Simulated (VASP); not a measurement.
**GeP3: relaxation of cell and atoms with PBE**

Crystal: GeP3.

```
Ge P
1.0
     3.54291    2.04550    3.39071
    -3.54291    2.04550    3.39071
     0.00000   -4.09100    3.39071
Ge P
2 6
Direct
  0.26193 0.26193 0.26193
  0.73807 0.73807 0.73807
  0.78805 0.26521 0.78805
  0.78805 0.78805 0.26521
  0.26521 0.78805 0.78805
  0.21195 0.73479 0.21195
  0.73479 0.21195 0.21195
  0.21195 0.21195 0.73479
```

- Program: VASP 6.6.1
- Task: relaxation of cell and atoms
- Functional: PBE
- Potentials or basis: VASP PAW PBE potentials, release 64 (Ge_d, P)
- Cutoff: 520 eV
- k mesh: 6 × 6 × 6
- Occupations: gaussian, width 0.1 eV
- Spin: no spin polarisation
- Further INCAR settings: ALGO = Normal; EDIFF = 1e-07; IBRION = 2; POTIM = 0.3; EDIFFG = -0.005; NSW = 60; ISIF = 3

The relaxed volume is 18.43 Å³/atom and the relaxed cell is a = 5.314 Å, b = 5.314 Å, c = 5.314 Å, α = 83.63°, β = 83.63°, γ = 83.63°. The space group after relaxing (to 0.05 Å) is R-3m (No. 166), the energy gained by relaxing is 0.0 meV/atom and the ionic steps are 2. The pressure after relaxing is 0.0 GPa, the largest force after relaxing is 0.003 eV/Å and the band gap on the k mesh is none (metal or under the smearing width).

Forces on the atoms (eV/Å):
```
Ge   0.000  0.000 -0.003
Ge   0.000  0.000  0.003
P   -0.001  0.001  0.002
P    0.000 -0.001  0.002
P    0.001  0.001  0.002
P    0.001 -0.001 -0.002
P   -0.001 -0.001 -0.002
P    0.000  0.001 -0.002
```

Final structure:
```cif
data_structure
_symmetry_space_group_name_H-M 'P 1'
_symmetry_Int_Tables_number 1
_cell_length_a 5.3140
_cell_length_b 5.3140
_cell_length_c 5.3140
_cell_angle_alpha 83.632
_cell_angle_beta 83.632
_cell_angle_gamma 83.632
_cell_volume 147.47
loop_
_atom_site_label
_atom_site_type_symbol
_atom_site_fract_x
_atom_site_fract_y
_atom_site_fract_z
_atom_site_occupancy
Ge1 Ge 0.26191 0.26191 0.26191 1
Ge2 Ge 0.73809 0.73809 0.73809 1
P1 P 0.78803 0.26521 0.78803 1
P2 P 0.78803 0.78803 0.26521 1
P3 P 0.26521 0.78803 0.78803 1
P4 P 0.21197 0.73479 0.21197 1
P5 P 0.73479 0.21197 0.21197 1
P6 P 0.21197 0.21197 0.73479 1
```

Levels at points of the mesh, in eV from the Fermi level:
| k point | band 26 | band 27 | band 28 | band 29 | band 30 | band 31 | band 32 | band 33 |
| --- | --- | --- | --- | --- | --- | --- | --- | --- |
| (0.00, 0.00, 0.00) | -3.41 | -3.06 | -2.14 | -1.54 | -1.54 | 1.30 | 1.30 | 1.52 |
| (0.50, 0.00, 0.00) | -2.56 | -1.81 | -1.44 | -1.03 | 0.45 | 1.84 | 2.22 | 2.31 |
| (0.50, 0.50, 0.00) | -1.61 | -1.56 | -1.45 | 0.08 | 0.56 | 1.48 | 1.84 | 2.12 |
| (0.50, 0.50, 0.50) | -1.15 | -0.16 | -0.16 | 0.63 | 0.73 | 0.73 | 0.82 | 0.82 |

Run time: 29 s on 8 MPI ranks on Intel(R) Xeon(R) 6975P-C (Granite Rapids) (shared host), peak memory 0.35 GiB a rank.
